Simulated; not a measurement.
TaAl3: computed DOS

```cif
data_structure
_symmetry_space_group_name_H-M 'I4/mmm'
_symmetry_Int_Tables_number 139
_cell_length_a 3.8342
_cell_length_b 3.8342
_cell_length_c 8.5026
_cell_angle_alpha 90.000
_cell_angle_beta 90.000
_cell_angle_gamma 90.000
_cell_volume 125.00
loop_
_atom_site_label
_atom_site_type_symbol
_atom_site_symmetry_multiplicity
_atom_site_Wyckoff_symbol
_atom_site_fract_x
_atom_site_fract_y
_atom_site_fract_z
_atom_site_occupancy
Ta1 Ta 2 a 0.00000 0.00000 0.00000 1
Al1 Al 2 b 0.50000 0.50000 0.00000 1
Al2 Al 4 d 0.00000 0.50000 0.25000 1
```

The runs use the primitive cell with vectors (-1.917, 1.917, 4.251), (1.917, -1.917, 4.251), (1.917, 1.917, -4.251) Å, to which the k mesh refers.

Structure from Materials Project entry mp-869 (possibly hypothetical), not relaxed further.

No spin–orbit coupling, which matters for the heavy atoms here.

Level of theory: DFT, r2SCAN, all-electron LAPW, scalar-relativistic.

Sampling and basis: a Γ-centred 12×12×12 k mesh, Fermi–Dirac smearing of 0.08 eV, basis error target 1 meV/atom, no spin polarisation.

States per eV and cell, averaged over 0.6 eV, from -11.8 to 3.6 eV, with energies (bin centres) from the Fermi level; empty bins are left out. The partial columns, the largest 4 alone, are projections on Löwdin-orthogonalised atomic shells (those that the program's projection atoms carry: the occupied ones and, for some elements, an empty d or f shell; other empty shells have no column), summed over atoms of an element. Weights on diffuse s and p shells depend on that basis and aren't pure angular character.

```
E (eV)  total  Al 3p  Ta 5d  Al 3s  Ta 6s
 -11.6   0.06   0.01   0.00   0.03   0.02
 -11.0   0.26   0.08   0.00   0.13   0.05
 -10.4   0.39   0.15   0.00   0.17   0.05
  -9.8   0.51   0.22   0.01   0.20   0.05
  -9.2   0.62   0.29   0.02   0.24   0.04
  -8.6   0.79   0.39   0.05   0.28   0.04
  -8.0   0.80   0.39   0.07   0.28   0.03
  -7.4   1.07   0.52   0.15   0.35   0.03
  -6.8   0.90   0.45   0.14   0.26   0.03
  -6.2   0.99   0.49   0.17   0.26   0.04
  -5.6   1.31   0.61   0.26   0.36   0.05
  -5.0   1.30   0.63   0.32   0.27   0.05
  -4.4   1.19   0.64   0.29   0.19   0.05
  -3.8   1.41   0.70   0.43   0.21   0.04
  -3.2   1.89   0.93   0.61   0.27   0.03
  -2.6   2.95   1.49   1.16   0.21   0.04
  -2.0   2.61   1.18   1.21   0.14   0.02
  -1.4   2.40   0.88   1.34   0.10   0.02
  -0.8   1.25   0.32   0.85   0.04   0.01
  -0.2   0.72   0.12   0.57   0.01   0.00
   0.4   0.60   0.20   0.28   0.03   0.05
   1.0   2.16   0.68   0.93   0.23   0.18
   1.6   3.09   0.95   1.50   0.21   0.20
   2.2   2.09   0.58   1.07   0.18   0.08
   2.8   1.63   0.55   0.49   0.29   0.07
   3.4   1.52   0.38   0.42   0.44   0.08
```

Question: Which of the resolved shells contributes most within 0.3 eV of the Fermi level?

Answer: Ta 5d, with 77 % of all states there; Al 3p follows with 17 %.

Question: Where is the centre of the filled Ta 5d states between -14 eV and the top of the filled states?

Answer: -2.72 eV from the Fermi level.

The run behind this (4 atoms in its input) took 1.9 min of wall time on one thread (processor not recorded). Command: `dft run input.yaml --threads 1 --pin off --max-ram 4096MiB --backend cpu --events-out ev --progress --plain --runs-dir out`. The program was a development build.
